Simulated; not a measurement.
## AlPO₄: field gradients at two levels of theory

Cell: a Materials Project structure (computed, not necessarily an observed phase), atoms as given.

Space group R-3:H (No. 148); a = 13.7857, c = 14.8864 Å, γ = 120.00°.

| site | Wyckoff | site symmetry | x | y | z |
| --- | --- | --- | --- | --- | --- |
| Al | 18f | 1 | 0.1037 | 0.4399 | 0.5631 |
| P | 18f | 1 | 0.6701 | 0.5625 | 0.4411 |
| O13 | 18f | 1 | 0.3571 | 0.0102 | 0.4997 |
| O15 | 18f | 1 | 0.0763 | 0.6702 | 0.6571 |
| O16 | 18f | 1 | 0.7812 | 0.5718 | 0.4656 |
| O17 | 18f | 1 | 0.8910 | 0.8008 | 0.1241 |

One atom of each set is listed; the run and its k-mesh use a cell of 36 atoms with edges of 9.38, 9.38, 9.38 Å.

First run. The numbers come from a DFT calculation (PBE, plane waves and PAW, scalar-relativistic, 420 eV cutoff, Γ-centred 3×3×3 k-points, Fermi–Dirac smearing 0.02 eV).

```csv
site,V_zz (10²¹ V/m²),η
Al,-0.86,0.90
P,-1.01,0.83
O13,10.50,0.10
O15,10.43,0.10
O16,10.58,0.10
O17,10.37,0.07
```

Second run. The same atoms and settings, except that the functional is r2SCAN and the cutoff is 500 eV.

**Question.** Given the first result, estimate the second.

**Answer.** 

| site | V_zz | η | change of V_zz |
| --- | --- | --- | --- |
| Al | -0.83 | 0.90 | +0.03 |
| P | -1.01 | 0.84 | 0.00 |
| O13 | 10.57 | 0.10 | +0.07 |
| O15 | 10.47 | 0.09 | +0.04 |
| O16 | 10.64 | 0.10 | +0.06 |
| O17 | 10.40 | 0.06 | +0.03 |

The largest change of V_zz is on O13, from 10.50 to 10.57. In per cent, |V_zz| changes by -3 on Al, 0 on P, 0 to +1 on O (all sites that start above 0.5).

For the first run: The largest force is 0.7 eV/Å, so the atoms aren't at the calculated equilibrium and relaxing them would move these values.
For the second run: With these PAW files V_zz is typically within 2 to 3 % of all-electron values, but misses above 10 % occur on Al.

Of two timed runs behind this (inputs of 36 atoms), the shorter needed 81 s of wall time and the longer 2.5 min, on one thread of Intel Xeon Platinum 8375C (Ice Lake). Launch command: `dft run input.yaml --threads 1 --pin off --max-ram 2560MiB --backend cpu --events-out ev --progress --plain --runs-dir out`. The hosts were shared, so the times are rough. The program was a development build.
